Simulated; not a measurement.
Input and command of a plane-wave DFT calculation:

```yaml
crystal:
  lattice:
    - [2.535, -2.535, 0.0]
    - [2.535, 0.0, -2.535]
    - [7.605, 3.8025, 3.8025]
  atoms:
    - { symbol: Zr, position: [0.520825, 0.520825, 0.2916833333] }
    - { symbol: Zr, position: [-0.479175, -0.479175, 0.95835] }
    - { symbol: Zr, position: [0.020825, 0.020825, 0.6250166667] }
    - { symbol: O, position: [0.395825, 0.395825, 0.5416833333] }
    - { symbol: O, position: [0.895825, -0.104175, 0.20835] }
    - { symbol: O, position: [-0.104175, -0.104175, 0.8750166667] }
    - { symbol: O, position: [0.645825, 0.645825, 0.0416833333] }
    - { symbol: O, position: [0.645825, 0.645825, 0.70835] }
    - { symbol: O, position: [0.145825, 0.145825, 0.3750166667] }
basis:
  ecutwfc: 420
kpoints:
  mp_grid: { grid: [7, 7, 3] }
hamiltonian:
  xc: pbe
scf:
  occupations: { method: gaussian, width: 0.05 }
output:
  forces: true
  stress: true
  eigenvalues: true
```

```bash
dft run input.yaml --threads 2 --pin off --max-ram 5120MiB --backend cpu --events-out ev --progress --plain --runs-dir out
```

Processor: Intel(R) Xeon(R) 6975P-C (Granite Rapids), 2 threads, on a host shared with other jobs.

Q: How long does it run, and how much memory does it take?

A: About 5.7 s on 2 threads of Intel(R) Xeon(R) 6975P-C (Granite Rapids) (shared host), peak memory 0.47 GiB. It solves 45 bands at 44 k points (the mesh reduced by symmetry) with about 1875 plane waves, in 11 SCF iterations.
